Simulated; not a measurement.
Input for the program (plane-wave DFT, PAW):

```yaml
crystal:
  lattice:
    - [2.2366784917, -5.3299251251, 0.0]
    - [2.2366784917, 5.3299251251, 0.0]
    - [0.0, 0.0, 3.8616350917]
  atoms:
    - { symbol: Ca, position: [0.639528816, 0.360471184, 0.25] }
    - { symbol: Ca, position: [0.360471184, 0.639528816, 0.75] }
    - { symbol: Si, position: [0.9307758871, 0.0692241129, 0.25] }
    - { symbol: Si, position: [0.0692241129, 0.9307758871, 0.75] }
basis:
  ecutwfc: 420
kpoints:
  mp_grid: { grid: [10, 10, 12] }
  band_path:
    path:
      - [[0.0, 0.0, 0.0], [-0.5, 0.5, 0.0], [-0.29402556, 0.70597444, 0.0]]
      - [[0.29402556, 0.29402556, 0.0], [0.0, 0.0, 0.0], [0.0, 0.0, 0.5], [0.29402556, 0.29402556, 0.5]]
      - [[-0.29402556, 0.70597444, 0.5], [-0.5, 0.5, 0.5], [-0.5, 0.5, 0.0]]
      - [[0.0, 0.0, 0.0], [0.0, 0.5, 0.0], [0.0, 0.5, 0.5], [0.0, 0.0, 0.5], [-0.5, 0.5, 0.5]]
    npoints: 14
hamiltonian:
  xc: pbesol
scf:
  occupations: { method: gaussian, width: 0.1 }
  n_extra_bands: 10
output:
  forces: true
  stress: true
  eigenvalues: true
  populations: true
  dos: { projected: true, de: 0.02, nscf_kmesh: { grid: [15, 15, 18] } }
  bader: true
  write_density: true
  write_potential: true
  elf: true
  volumetric_format: npy
```

Run as
```bash
dft run input.yaml --threads 1 --pin off --max-ram 2560MiB --backend cpu --events-out ev --progress --plain --runs-dir out
```

Method: DFT PBEsol, scalar-relativistic, plane waves, PAW.

From the run's log, abridged:

```
scf.n_extra_bands = 10 over 14 filled bands (N_el = 28.0): the run solves 24 bands
Pseudopotentials: kind: paw
Pseudopotential: Ca, paw, valence charge 10, recommended cutoff 420 eV (normal)
Pseudopotential: Si, paw, valence charge 4, recommended cutoff 420 eV (normal)
Functional definition: PBEsol
Crystal: 4 atoms, lattice volume = 92.072 Å³
Basis set: ecut = 420 eV, 1811 PW (Γ), exchange–correlation on 80×80×54 points (8 copies of the dense FFT grid, shifted against one another)
Bands: 24, of which v1, the nominal top of the filled ones, is band 14 counted from 1 (13 counted from 0)
Symmetry: 8 space group operations
Space group: Cmcm (ITA 63), of the structure as read, at distance tolerance 4.5e-5 Å
k-points: 217 of 1200
Initial density: superposition of atomic densities (neutral atoms: chi_scale 0, normalization atom), corrected by the library's trained network
Initial wavefunctions: pseudopotential atomic-orbital guess
Functional: x = pbesol(κ = 0.804, μ = 0.12345679), c = pbesol(β = 0.046)
SCF iter   1: F=—  HF=-4832.810801 eV  |F-HF|=—  |Δ(HF+E_count)|=         —  Δρ=3.29e-3  dr2=2.28e-2  ethr=1.77e-3  ⟨swp⟩=7.8  Hψ=31995  notcnv=0  defer=111
SCF iter   2: F=—  HF=-4832.806688 eV  |F-HF|=—  |Δ(HF+E_count)|=   4.11e-3  Δρ=2.01e-3  dr2=9.89e-3  ethr=8.16e-5  ⟨swp⟩=1.0  Hψ=6950  notcnv=0  defer=142
SCF iter   3: F=—  HF=-4832.804153 eV  |F-HF|=—  |Δ(HF+E_count)|=   2.54e-3  Δρ=3.03e-4  dr2=1.10e-4  ethr=3.53e-5  ⟨swp⟩=2.0  Hψ=5621  notcnv=0  defer=142
SCF iter   4: F=—  HF=-4832.804121 eV  |F-HF|=—  |Δ(HF+E_count)|=   3.15e-5  Δρ=1.19e-4  dr2=2.16e-5  ethr=3.92e-7  ⟨swp⟩=2.0  Hψ=5706  notcnv=0  defer=142
SCF iter   5: F=—  HF=-4832.804124 eV  |F-HF|=—  |Δ(HF+E_count)|=   2.48e-6  Δρ=3.36e-5  dr2=2.30e-6  ethr=7.71e-8  ⟨swp⟩=2.1  Hψ=6493  notcnv=0  defer=142
SCF iter   6: F=—  HF=-4832.804123 eV  |F-HF|=—  |Δ(HF+E_count)|=   2.71e-7  Δρ=1.04e-5  dr2=1.84e-7  ethr=8.21e-9  ⟨swp⟩=2.4  Hψ=6880  notcnv=0  defer=142
SCF iter   7: F=-4832.804123 eV  HF=-4832.804123 eV  |F-HF|=1.06e-8  |Δ(HF+E_count)|=   2.74e-8  Δρ=3.47e-6  dr2=2.33e-8  ethr=3.57e-10  ⟨swp⟩=11.6  Hψ=34553  notcnv=0
SCF 1 converged in 7 iterations: F = -4832.804123 eV  dr2 = 2.33e-8
SCF converged after 7 iterations
Free energy (F): -4832.804123 eV
Harris-Foulkes:  -4832.804123 eV  (|F-HF|=1.06e-8)
Internal energy: -4832.793851 eV  (E = F + TS)
E sigma→0 (E₀):  -4832.798987 eV
Entropy (-TS):   -0.010272 eV (-2.568 meV/atom)
Fermi energy:    7.811637 eV
--- Per-component energies (eV) ---
  E_band       = -253.587134
  E_kinetic    = 637.933658
  E_local      = -1544.168091  (includes V_loc(G=0)·N_el)
  E_nonlocal   = 181.220027
  E_hartree    = 520.625800
  E_xc         = -381.822137
  E_vxc        = -435.389341  (∫ρ·V_xc dr)
  E_paw        = -2671.293206  (= ΣΔE_a)
  E_vpaw       = -134.437991  (= ΣTr[D̂ρ^β])
  E_aug_tail   = 0.000001  (compensation charges beyond the density's cutoff)
  E_ewald      = -1575.590613
  E_core_change = 0.300710  (= ΣΔE_core)
  E_smearing   = -0.010272  (= −TS)
--- Forces (eV/Å), atoms counted from 1 ---
  atom   1  Ca     0.00000000    -0.00168027     0.00000000
  atom   2  Ca     0.00000000     0.00168027     0.00000000
  atom   3  Si     0.00000000     0.00063022     0.00000000
  atom   4  Si     0.00000000    -0.00063022     0.00000000
--- Stress (GPa, compression-positive) ---
       -0.019763       0.000000       0.000000
        0.000000       0.009285       0.000000
        0.000000       0.000000      -0.005622
  P = ⅓ Tr σ = -0.0054 GPa (-0.054 kbar)
--- Band table (eV; the first three rows and the last of 217) ---
  k-point 0: bands = ["-32.8820", "-32.8476", "-14.1429", "-14.0386", "-14.0025", "-13.9742", "-13.9196", "-13.8824", "-2.4415", "2.5268", "5.1826", "5.5593", "6.0652", "7.4917", "8.6540", "8.8525", "10.6650", "11.0488", "11.1936", "11.3375", "11.4177", "11.7089", "11.8407", "12.7490"]
  k-point 1: bands = ["-32.8810", "-32.8478", "-14.1385", "-14.0371", "-14.0022", "-13.9798", "-13.9226", "-13.8911", "-2.3733", "2.5315", "5.2388", "5.4945", "5.5862", "8.0248", "8.6564", "8.6608", "10.5057", "10.8698", "11.2992", "11.3309", "11.3499", "11.7769", "11.9504", "13.0088"]
  k-point 2: bands = ["-32.8782", "-32.8484", "-14.1258", "-14.0330", "-14.0016", "-13.9947", "-13.9315", "-13.9151", "-2.1702", "2.4739", "4.6894", "5.3984", "5.6664", "8.2317", "8.5690", "8.7453", "10.1521", "10.1703", "11.2175", "11.6097", "11.9022", "12.1090", "12.3104", "13.0166"]
  k-point 216: bands = ["-32.8585", "-32.8585", "-14.1306", "-14.1306", "-14.0080", "-14.0080", "-13.9248", "-13.9248", "0.0592", "0.0592", "4.3476", "4.3476", "6.7512", "6.7512", "8.9341", "8.9341", "10.2747", "10.2747", "10.3890", "10.3890", "12.6305", "12.6305", "12.8696", "12.8696"]
--- Löwdin populations: 4 sites ---
  site symbol q [e]
     0     Ca      8.4802
     1     Ca      8.4802
     2     Si      5.1171
     3     Si      5.1171
  spilling = 0.028763 (of n_electrons = 28.000000)
--- Bader charges: 4 sites ---
  site symbol charge [e]  shift [e]
     0     Ca      1.2363     0.0000
     1     Ca      1.2363     0.0000
     2     Si     -1.2363     0.0000
     3     Si     -1.2363     0.0000
  estimated error of the sums over rays = 5.9e-4 e
```

The calculation finished and met its thresholds.

The run took 110 s on 1 thread of Arm Neoverse V1, with other jobs on the host, peak memory 0.98 GiB.